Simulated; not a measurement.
# Bands of YIn3

```xyz
4
Lattice="4.6000 0.0000 0.0000 0.0000 4.6000 0.0000 0.0000 0.0000 4.6000" Properties=species:S:1:pos:R:3 pbc="T T T"
Y     0.0000    0.0000    0.0000
In    0.0000    2.3000    2.3000
In    2.3000    0.0000    2.3000
In    2.3000    2.3000    0.0000
```

Atom numbers follow the list: Y1, In2, In3, In4.

The cell is COD entry 1539399, as deposited and not checked against the literature; nothing was relaxed.

No spin–orbit coupling, which matters for the heavy atoms here.

Level of theory: DFT, PBE, all-electron LAPW, scalar-relativistic.

Settings: a Γ-centred 8×8×8 k mesh, Fermi–Dirac smearing of 0.08 eV, basis error target 1 meV/atom, no spin polarisation.

Points in fractions of the reciprocal vectors of this cell: Γ (0, 0, 0), X (0, 0.5, 0), M (0.5, 0.5, 0), R (0.5, 0.5, 0.5). The path joins them by straight lines in the order Γ–X–M–Γ–R–X–R–M; legs that retrace an earlier one aren't tabulated. Energies are in eV from the Fermi level.

Question: Metal or insulator at this level of theory?

Answer: No gap opens: metallic or semimetallic.

Question: Tabulate bands 40 to 45, counted from the lowest band of the run, along the path.

Answer: 
```tsv
k (1/Å)	point	band 40	band 41	band 42	band 43	band 44	band 45
0.00	Γ	-1.59	-1.59	-1.59	2.04	2.04	2.04
0.10		-1.58	-1.58	-1.30	1.94	1.94	2.04
0.20		-1.55	-1.55	-0.80	1.74	1.74	2.05
0.29		-1.52	-1.52	-0.29	1.27	1.55	1.55
0.39		-1.49	-1.49	0.23	0.55	1.44	1.44
0.49		-1.47	-1.47	-0.10	0.77	1.41	1.41
0.59		-1.46	-1.46	-0.67	1.32	1.42	1.42
0.68	X	-1.46	-1.41	-1.03	1.44	1.44	1.71
0.78		-1.42	-1.11	-0.71	1.13	1.14	1.91
0.88		-1.39	-1.31	-0.04	0.71	0.86	2.09
0.98		-1.88	-1.14	0.33	0.53	0.85	2.21
1.07		-2.48	-0.92	0.02	0.94	1.06	2.25
1.17		-3.07	-0.68	-0.20	1.15	1.44	2.36
1.27		-3.54	-0.47	-0.34	1.22	1.92	2.02
1.37	M	-3.75	-0.38	-0.38	1.24	1.89	2.35
1.50		-3.35	-0.53	-0.31	1.12	1.84	2.14
1.64		-2.47	-0.83	-0.10	0.42	1.98	2.03
1.78		-1.47	-1.13	-0.29	0.24	1.62	2.61
1.92		-1.35	-1.07	-0.18	0.70	0.93	2.75
2.06		-1.49	-1.40	-0.05	0.84	1.24	2.45
2.19		-1.57	-1.57	-1.03	1.75	1.77	2.15
2.33	Γ	-1.59	-1.59	-1.59	2.04	2.04	2.04
2.50		-1.90	-1.02	-1.02	1.61	1.61	2.18
2.67		-2.50	-0.17	-0.17	0.87	0.87	2.33
2.84		-3.00	-0.58	-0.58	1.51	1.51	1.96
3.01		-3.24	-1.32	-1.32	0.31	2.42	2.42
3.18		-3.22	-1.91	-1.91	-1.22	2.80	2.84
3.35		-3.25	-2.28	-2.28	-2.28	2.29	2.95
3.51	R	-3.73	-2.40	-2.40	-2.40	1.93	2.96
3.65		-3.30	-2.44	-2.37	-2.20	2.17	2.94
3.79		-2.80	-2.39	-2.25	-1.48	2.51	2.98
3.93		-2.46	-2.06	-2.05	-0.40	2.40	2.88
4.07		-2.13	-1.79	-1.41	0.76	2.12	2.18
4.20		-1.81	-1.47	-0.52	0.89	1.76	1.98
4.34		-1.56	-1.17	-0.32	0.54	1.64	1.84
4.48	X	-1.46	-1.41	-1.03	1.44	1.44	1.71
5.45	R	-3.73	-2.40	-2.40	-2.40	1.93	2.96
5.54		-3.45	-2.50	-2.32	-2.32	2.05	2.94
5.64		-2.86	-2.74	-2.07	-2.07	2.32	2.87
5.74		-3.04	-2.14	-1.71	-1.71	2.44	2.77
5.84		-3.32	-1.32	-1.29	-1.29	2.44	2.67
5.93		-3.55	-0.87	-0.87	-0.43	2.40	2.59
6.03		-3.70	-0.52	-0.52	0.51	2.36	2.53
6.13	M	-3.75	-0.38	-0.38	1.24	1.89	2.35
```

Timing: the run behind this (4 atoms in its input) took 54 s (wall time) on one thread of Arm Neoverse V2, with a peak memory of 0.49 GiB. Command: `dft run input.yaml --threads 1 --pin off --max-ram 4096MiB --backend cpu --events-out ev --progress --plain --runs-dir out`. The host was shared with other jobs. The program was a development build.
